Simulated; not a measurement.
# AlNi3: the effect of fixed moment

The system is AlNi3.

```
CELL_PARAMETERS angstrom
3.52305 0.00000 0.00000
0.00000 3.52305 0.00000
0.00000 0.00000 3.52305
ATOMIC_POSITIONS crystal
Ni 0.50000 0.50000 0.00000
Ni 0.50000 0.00000 0.50000
Ni 0.00000 0.50000 0.50000
Al 0.00000 0.00000 0.00000
```

The cell is a database's computed one.

Alike in all runs:

```yaml
Program: an electronic-structure code
Task: single point
Functional: PBE
Potentials_or_basis: built-in PAW
Cutoff: "420 eV (not typed: the program's choice for these potentials)"
k_mesh: 6 × 6 × 6
Occupations: fermi-dirac, width 0.05 eV
```

```tsv
fixed moment	spin	starting moments	energy over the lowest run (meV/atom)	pressure (GPa)
0	collinear spin, program default start	-	5.7	7.2
0.8	collinear spin, ferromagnetic start	[0.2666666667, 0.2666666667, 0.2666666667, 0.0] μB	0.0	7.4
1.5	collinear spin, ferromagnetic start	[0.5, 0.5, 0.5, 0.0] μB	46.8	8.7
2.2	collinear spin, ferromagnetic start	[0.7333333333, 0.7333333333, 0.7333333333, 0.0] μB	126.3	10.9
3	collinear spin, ferromagnetic start	[1.0, 1.0, 1.0, 0.0] μB	?	?
3.8	collinear spin, ferromagnetic start	[1.2666666667, 1.2666666667, 1.2666666667, 0.0] μB	499.4	18.5
4.5	collinear spin, ferromagnetic start	[1.5, 1.5, 1.5, 0.0] μB	768.6	22.5
6	collinear spin, ferromagnetic start	[2.0, 2.0, 2.0, 0.0] μB	1605.4	37.1
```

Problem. What does the run with fixed moment 3 give?

Solution. Energy over the lowest run 275.1 meV/atom; pressure 14.4 GPa.

Worked out: A parabola through the other rows of the energy over the lowest run, of slope 259 meV/atom per unit of fixed moment there, gives 276.1 meV/atom, against the run's 275.1. A parabola through the other rows of the pressure, of slope 4.91 GPa per unit of fixed moment there, gives 13.8 GPa, against the run's 14.4.

Caveats: the total moment is fixed, so each spin has its own Fermi level; the thresholds are loose for stress; the pressure on the cell as given is tens of GPa (some runs).

Cost: 8 timed runs behind this (PBE single point; inputs of 4 atoms) took 1.9 to 2.8 s of wall time each (median 2.5 s), on 2 threads of Intel Xeon Platinum 8259CL (Skylake/Cascade Lake). Launch command: `dft run input.yaml --threads 2 --pin off --max-ram 5632MiB --backend cpu --events-out ev --progress --plain --runs-dir out`. The hosts were shared, so the times are rough. The program was a development build.
